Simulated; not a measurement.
ZrO2:

```
Zr O
1.0
     5.14870    0.00000    0.00000
     0.00000    5.20230    0.00000
    -0.84776    0.00000    5.25516
Zr O
4 8
Direct
  0.27620 0.46030 0.70900
  0.72380 0.96030 0.79100
  0.72380 0.53970 0.29100
  0.27620 0.03970 0.20900
  0.06940 0.16850 0.84630
  0.93060 0.66850 0.65370
  0.93060 0.83150 0.15370
  0.06940 0.33150 0.34630
  0.44900 0.74410 0.97920
  0.55100 0.24410 0.52080
  0.55100 0.25590 0.02080
  0.44900 0.75590 0.47920
```

* Program: an electronic-structure code
* Task: relaxation of cell and atoms
* Functional: PBE
* Potentials or basis: built-in PAW
* Cutoff: 420 eV (not typed: the program's choice for these potentials)
* k mesh: 5 × 5 × 5
* Occupations: fermi-dirac, width 0.05 eV
* Spin: no spin polarisation
* Hubbard terms: Zr d U = 1 eV

At the start: volume 11.73 Å³/atom.

Q: Where does the relaxation end?

A: It ends after 10 steps and the volume is 12.08 Å³/atom (+3.0 %); space group P2_1/c (No. 14, to 0.05 Å).

Step by step:
```csv
step,energy change (eV),largest force (eV/Å),volume (Å³)
1,0.0000,0.1107,140.76
2,-0.0490,0.0973,145.34
3,-0.0570,0.0698,144.58
4,-0.0580,0.0668,144.66
5,-0.0595,0.0374,144.60
6,-0.0595,0.0186,144.76
7,-0.0595,0.0039,144.77
8,-0.0789,0.0050,144.77
9,-0.0783,0.0009,144.94
10,-0.0790,0.0010,144.94
```

Final structure:
```
Zr O
1.0
     5.20274    0.00000   -0.02114
     0.00000    5.24646    0.00000
    -0.87824    0.00000    5.31359
Zr O
4 8
Direct
  0.27532 0.45731 0.70940
  0.72468 0.95731 0.79060
  0.72468 0.54269 0.29060
  0.27532 0.04269 0.20940
  0.06512 0.17435 0.85107
  0.93488 0.67435 0.64893
  0.93488 0.82565 0.14893
  0.06512 0.32565 0.35107
  0.45144 0.74345 0.97612
  0.54856 0.24345 0.52388
  0.54856 0.25655 0.02388
  0.45144 0.75655 0.47612
```

Caveat: the plane-wave basis is chosen anew once the cell has moved, so the energies of steps on either side of that aren't comparable; the pressure holds a Pulay correction of +0.7 GPa for the finite cutoff.

Timing: the PBE+U cell relaxation behind this (12 atoms in its input) took 21 s (wall time) on 4 threads of AMD EPYC 9R45 (Zen 5), with a peak memory of 0.9 GiB. Command: `dft run input.yaml --threads 4 --pin off --max-ram 11264MiB --backend cpu --events-out ev --progress --plain --runs-dir out`. The host was shared with other jobs. The program was a development build.
